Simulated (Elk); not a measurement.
## Deep levels in Cs

```
Cs
1.0
     0.00000    3.94834    3.94834
     3.94834    0.00000    3.94834
     3.94834    3.94834    0.00000
Cs
1
Direct
  0.00000 0.00000 0.00000
```

Conventional cell: a = 7.897 Å, b = 7.897 Å, c = 7.897 Å, α = 90.00°, β = 90.00°, γ = 90.00°.

Structure from Materials Project entry mp-1055940 (possibly hypothetical), not relaxed further.

Method: Elk 11.2.3 with local patches, DFT, PBE, all-electron APW+lo, Dirac cores, scalar-relativistic bands.

The runs use a Γ-centred 6×6×6 k mesh, Fermi–Dirac smearing of 0.0816 eV, R·Kmax = 8 on the mean sphere radius, lmax = 10, no spin polarisation; Elk's stock basis has no local orbital for empty d or f shells, so empty levels can lie too high; no run of a second program bears this one out, and levels, gaps and moments can depend on Elk's basis and start.

Levels are Kohn–Sham eigenvalues in eV below the Fermi level. Cores are solved by the Dirac equation on point nuclei, without Breit or QED terms; the bands are scalar-relativistic. These are initial-state values: measured binding energies are usually larger (except deep s levels of the heaviest atoms), while splittings and shifts carry over better.

Cs (sphere radius 2.80 bohr, 52.99 e inside): 1s 35769.6, 2s 5606.6, 2p1/2 5274.1, 2p3/2 4921.8, 3s 1163.44, 3p1/2 1024.62, 3p3/2 957.10, 3d3/2 713.32, 3d5/2 698.98, 4s 217.26, 4p1/2 167.45, 4p3/2 153.68

(1) What are the spin–orbit splittings of the core shells of Cs?

Results:

(1) 2p 352.3 eV, 3p 67.5 eV, 3d 14.3 eV, 4p 13.8 eV.

Timing: the Elk run behind this needed 38 s on one thread (processor not recorded).
